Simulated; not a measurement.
A surface is cut from this relaxed crystal of Sr2TiO4:

```
Sr Ti O
1.0
    -1.95967    1.95967    6.32678
     1.95967   -1.95967    6.32678
     1.95967    1.95967   -6.32678
Sr Ti O
2 1 4
Direct
  0.35467 0.35467 0.00000
  0.64533 0.64533 0.00000
  0.00000 0.00000 0.00000
  0.50000 0.00000 0.50000
  0.00000 0.50000 0.50000
  0.15818 0.15818 0.00000
  0.84182 0.84182 0.00000
```

Miller indices refer to the conventional cell of I4/mmm (No. 139), a = 3.919 Å, b = 3.919 Å, c = 12.654 Å, α = 90.00°, β = 90.00°, γ = 90.00°. The bulk's gap is 1.99 eV.

The (001) slab of 4 planes, 6.3 Å thick with 15 Å of vacuum as cut; outer planes TiO2 (top) and TiO2 (bottom).

Level of theory: DFT PBE, scalar-relativistic, plane waves, PAW. Cutoff 420 eV; k points 7×7×1 on the computed 10-atom cell (Γ-centred); Gaussian smearing, width 0.05 eV; no spin polarisation. A dipole correction removes the field between periodic images along c.

The slab isn't stoichiometric (SrTiO3), so its surface energy depends on the chemical potentials and isn't given. The slab's middle planes relax by over 3 % too, so it holds no bulk-like region.

Results for the relaxed slab:

* Gap of the slab on the mesh: 1.80 eV

Relaxation lowers the energy by 0.319 J/m² a face; the largest move is 0.199 Å.

| plane (bottom to top) | atoms | spacing to next, bulk (Å) | relaxed (Å) | change (%) | rumpling (Å) |
| --- | --- | --- | --- | --- | --- |
| 1 | TiO2 | 1.920 | 1.772 | -7.7 | 0.136 |
| 2 | SrO | 2.486 | 2.564 | +3.1 | 0.323 |
| 3 | SrO | 1.920 | 1.772 | -7.7 | 0.323 |
| 4 | TiO2 |  |  |  | 0.136 |

An odd mesh misses points on the zone edge, so a gap read on it can be too wide.

Time and hardware: 7 of the runs behind this needed 2.9 s to 5 min of wall time each (median 39 s), on 1 to 4 threads (processor not recorded). Of these: PBE single point (2 runs, 7 to 10 atoms), 39 to 71 s each on one thread; PBE cell relaxation (7 atoms), 3.5 min on one thread; PBE relaxation (10 atoms), 5 min on one thread. Each time covers all that its run computed. The program was a development build.
